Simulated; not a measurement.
Structure from Materials Project entry mp-1948 (possibly hypothetical), not relaxed further.

Input and log of a run on LaAg: DFT, PBEsol, all-electron LAPW, scalar-relativistic.

```yaml
crystal:
  lattice:
    - [3.80798897, 0.0, 0.0]
    - [0.0, 3.80798897, 0.0]
    - [0.0, 0.0, 3.81828074]
  atoms:
    - { symbol: La, position: [0.5, 0.5, 0.5] }
    - { symbol: Ag, position: [0.0, 0.0, 0.0] }
kpoints:
  mp_grid: { grid: [10, 10, 10] }
  band_path:
    path:
      - [0.0, 0.0, 0.0]
      - [0.0, 0.5, 0.0]
      - [0.5, 0.5, 0.0]
      - [0.0, 0.0, 0.0]
      - [0.0, 0.0, 0.5]
      - [0.0, 0.5, 0.5]
      - [0.5, 0.5, 0.5]
      - [0.0, 0.0, 0.5]
      - [0.0, 0.5, 0.0]
    npoints: 8
scf:
  occupations: { method: fermi_dirac, width: 0.05 }
hamiltonian:
  xc: pbesol
  pseudopotentials: { kind: all_electron, lapw: { basis_error: 0.001 } }
output:
  forces: true
  stress: true
  eigenvalues: true
  populations: true
  dos: { projected: true, de: 0.2, e_range: [-14, 8] }
```

Output:

```
La: projections on atomic orbitals take those of the free atom 1s2 2s2 2p6 3s2 3p6 3d10 4s2 4p6 4d10 4f0 5s2 5p6 5d1 6s2, of charge +0.00 (hamiltonian.pseudopotentials.projection_atoms)
Ag: projections on atomic orbitals take those of the free atom 1s2 2s2 2p6 3s2 3p6 3d10 4s2 4p6 4d10 5s1, of charge +0.00 (hamiltonian.pseudopotentials.projection_atoms)
LAPW: plane waves up to 6.542 Å⁻¹, error target 1.0e-3 eV per atom; small_component_spin mean_spin; Ag in spheres of 1.703 Å, 19 of its electrons in bands, Dirac shells []; La in spheres of 1.598 Å, 29 of its electrons in bands, Dirac shells []
Engine: dft
Pseudopotentials: kind: all_electron
Pseudopotential: La, LAPW, valence charge 29, Koelling and Harmon's equation, gaussian nucleus
Pseudopotential: Ag, LAPW, valence charge 19, Koelling and Harmon's equation, gaussian nucleus
Functional definition: PBEsol
  exchange = pbesol_x
  correlation = pbesol_c
Crystal: 2 atoms, lattice volume = 55.368 Å³
Basis set: ecut = 163.08215764521802 eV, 251 PW (Γ), exchange–correlation at level 2
Bands: 29, of which v1, the nominal top of the filled ones, is band 24 counted from 1 (23 counted from 0)
Symmetry: 16 space group operations
Space group: P4/mmm (ITA 123), of the structure as read, at distance tolerance 3.8e-5 Å
k-points: 126 of 1000
Non-local potential: La, projectors of the file, none
Non-local potential: Ag, projectors of the file, none
Initial density: superposition of atomic densities (chi_scale 0.1, normalization cell, long waves kept (reshape's long-wave potential 0.00 eV rms))
Initial wavefunctions: plane waves of lowest kinetic energy (no species holds an atomic orbital)
Functional: x = pbesol(κ = 0.804, μ = 0.12345679012345678), c = pbesol(β = 0.046)
iter 1 solved again at ethr=5.07e-4 eV; its pass at ethr=1.00e-1 eV (dr2=2.44e-1 eV) is discarded
SCF iter   1: F=—  HF=-375608.673697 eV  |F-HF|=—  |Δ(HF+E_count)|=         —  Δρ=1.62e-2  dr2=2.44e-1  ethr=5.07e-4  ⟨swp⟩=2.5  Hψ=23511  notcnv=0
preconditioner: auto → Kerker (q_TF=auto, 2.664 Å⁻¹)  [metal: Δε(μ)=0.019 eV  Ē_g=8.052 eV  σ=0.050 eV  W_gap=0.09  n_scr=18 (ndim 8)  ℏωp=22.3 eV  f_vac=0.000  D(μ)=3.18/eV (n_scr^D=26)]
SCF iter   2: F=—  HF=-375608.817994 eV  |F-HF|=—  |Δ(HF+E_count)|=   1.44e-1  Δρ=1.64e-2  dr2=3.87e-1  ethr=5.07e-4  ⟨swp⟩=3.0  Hψ=13840  notcnv=0
SCF iter   3: F=—  HF=-375607.881279 eV  |F-HF|=—  |Δ(HF+E_count)|=   9.37e-1  Δρ=7.79e-3  dr2=7.70e-2  ethr=5.07e-4  ⟨swp⟩=3.0  Hψ=13020  notcnv=0
SCF iter   4: F=—  HF=-375607.850950 eV  |F-HF|=—  |Δ(HF+E_count)|=         —  Δρ=3.56e-3  dr2=1.42e-2  ethr=1.60e-4  ⟨swp⟩=2.1  Hψ=12281  notcnv=0
the basis was enlarged: its passes take 99.8 KiB over the memory plan, 1 of 1 planned eigensolver slots
SCF iter   5: F=—  HF=-375607.851161 eV  |F-HF|=—  |Δ(HF+E_count)|=   2.11e-4  Δρ=1.84e-3  dr2=4.67e-3  ethr=2.96e-5  ⟨swp⟩=2.0  Hψ=11917  notcnv=0
iter 6 solved again at ethr=7.09e-7 eV; its pass at ethr=9.72e-6 eV (dr2=3.40e-4 eV) is discarded
SCF iter   6: F=—  HF=-375607.850664 eV  |F-HF|=—  |Δ(HF+E_count)|=   4.97e-4  Δρ=4.86e-4  dr2=3.40e-4  ethr=7.09e-7  ⟨swp⟩=2.0  Hψ=19541  notcnv=0
SCF iter   7: F=—  HF=-375607.850454 eV  |F-HF|=—  |Δ(HF+E_count)|=   2.10e-4  Δρ=5.52e-4  dr2=5.00e-4  ethr=7.08e-7  ⟨swp⟩=2.9  Hψ=12093  notcnv=0
SCF iter   8: F=—  HF=-375607.850116 eV  |F-HF|=—  |Δ(HF+E_count)|=   3.39e-4  Δρ=1.48e-4  dr2=2.57e-5  ethr=7.08e-7  ⟨swp⟩=2.8  Hψ=12054  notcnv=0
SCF iter   9: F=—  HF=-375607.850120 eV  |F-HF|=—  |Δ(HF+E_count)|=   4.94e-6  Δρ=7.08e-5  dr2=6.91e-6  ethr=5.36e-8  ⟨swp⟩=3.0  Hψ=12264  notcnv=0
SCF iter  10: F=—  HF=-375607.850114 eV  |F-HF|=—  |Δ(HF+E_count)|=   6.70e-6  Δρ=2.78e-5  dr2=1.06e-6  ethr=1.44e-8  ⟨swp⟩=2.1  Hψ=11928  notcnv=0
SCF iter  11: F=—  HF=-375607.850113 eV  |F-HF|=—  |Δ(HF+E_count)|=   1.19e-6  Δρ=4.76e-6  dr2=2.61e-8  ethr=2.21e-9  ⟨swp⟩=2.8  Hψ=12050  notcnv=0
SCF iter  12: F=-375607.850113 eV  HF=-375607.850113 eV  |F-HF|=1.22e-8  |Δ(HF+E_count)|=   2.63e-8  Δρ=1.34e-6  dr2=2.28e-9  ethr=5.43e-11  ⟨swp⟩=2.3  Hψ=11961  notcnv=0
SCF 1 converged in 12 iterations: F = -375607.850113 eV  dr2 = 2.28e-9
NSCF: frozen V_eff on 65 k-points
SCF converged after 12 iterations
Free energy (F): -375607.850113 eV
Harris-Foulkes:  -375607.850113 eV  (|F-HF|=1.22e-8)
Internal energy: -375607.829996 eV  (E = F + TS)
E sigma→0 (E₀):  -375607.840054 eV
Entropy (-TS):   -0.020116 eV (-10.058 meV/atom)
Fermi energy:    15.166287 eV
--- Per-component energies (eV) ---
  E_band       = -2662.667989
  E_kinetic    = 397877.590359
  E_xc         = -9456.445778
  E_electrostatic = -764028.974577  (all electrons and nuclei)
  E_smearing   = -0.020116  (= −TS)
  E_closure    = 0.000000  (closes the sum)
  E_atoms      = -375598.802137  (free atoms, spherical and without spin; not in F)
  Σ components = -375607.850113   (vs F -375607.850113, Δ=0.00e0)
  Basis errors (estimates in eV, not in F): energy 2.8e-4 per atom: plane waves 2.4e-4 (1.2e-4 summed), levels above the bands 5.5e-16, relativity 1.1e-8, radial functions 3.8e-5, core shells 3.2e-9; eigenvalues (radial functions only) 1.9e-6; not estimated: angular momenta, meshes, grids; target (lapw.basis_error) 1.0e-3; muffin-tin radii Ag 1.703 Å, La 1.598 Å
--- Forces (eV/Å), atoms counted from 1 ---
  atom   1  La     0.00000000    -0.00000000    -0.00000000
  atom   2  Ag    -0.00000000     0.00000000     0.00000000
  max |Σ_I F_I| component: 2.86e-30 eV/Å
--- Stress (GPa, compression-positive) ---
       -2.396264      -0.000000       0.000000
       -0.000000      -2.396264      -0.000000
        0.000000      -0.000000      -2.422656
  P = ⅓ Tr σ = -2.4051 GPa (-24.051 kbar)
--- Band table (eV; the first three rows and the last of 126) ---
  k-point 0: bands = ["-244.3823", "-178.0672", "-178.0672", "-178.0671", "-82.2169", "-82.2169", "-82.2042", "-82.2042", "-82.2042", "-77.0313", "-40.5089", "-40.5084", "-40.5084", "-17.9188", "-1.2895", "-1.2821", "-1.2821", "9.9749", "10.0182", "10.0188", "10.6281", "10.6281", "10.6325", "15.3450", "15.3542", "16.6769", "16.6824", "16.6824", "16.7019"]
  k-point 1: bands = ["-244.3823", "-178.0672", "-178.0672", "-178.0671", "-82.2169", "-82.2169", "-82.2042", "-82.2042", "-82.2042", "-77.0313", "-40.5091", "-40.5084", "-40.5084", "-17.9136", "-1.3625", "-1.2771", "-1.2771", "10.0397", "10.0790", "10.1397", "10.6254", "10.6254", "10.6372", "15.3207", "15.4260", "16.6227", "16.6814", "16.6814", "16.6975"]
  k-point 2: bands = ["-244.3823", "-178.0672", "-178.0672", "-178.0671", "-82.2169", "-82.2169", "-82.2042", "-82.2042", "-82.2042", "-77.0312", "-40.5097", "-40.5084", "-40.5084", "-17.8998", "-1.5472", "-1.2642", "-1.2642", "10.0956", "10.2374", "10.5998", "10.6195", "10.6195", "10.6497", "15.2549", "15.5041", "16.4844", "16.6727", "16.6727", "16.6862"]
  k-point 125: bands = ["-244.3823", "-178.0672", "-178.0672", "-178.0671", "-82.2168", "-82.2168", "-82.2042", "-82.2042", "-82.2042", "-77.0311", "-40.5107", "-40.5103", "-40.5103", "-17.7577", "-1.7984", "-1.7984", "-1.7895", "10.5534", "10.5552", "10.5552", "11.0077", "11.0118", "13.5344", "13.5437", "13.5437", "15.2485", "16.7245", "16.7245", "16.7269"]
--- Löwdin populations: 2 sites ---
  site symbol       q [e]
     0     La     57.2294
     1     Ag     46.6520
  spilling = 0.001140 (of n_electrons = 104.000000)
```

The run behind this (2 atoms in its input) needed 39 s of wall time on one thread (processor not recorded). The program was a development build.
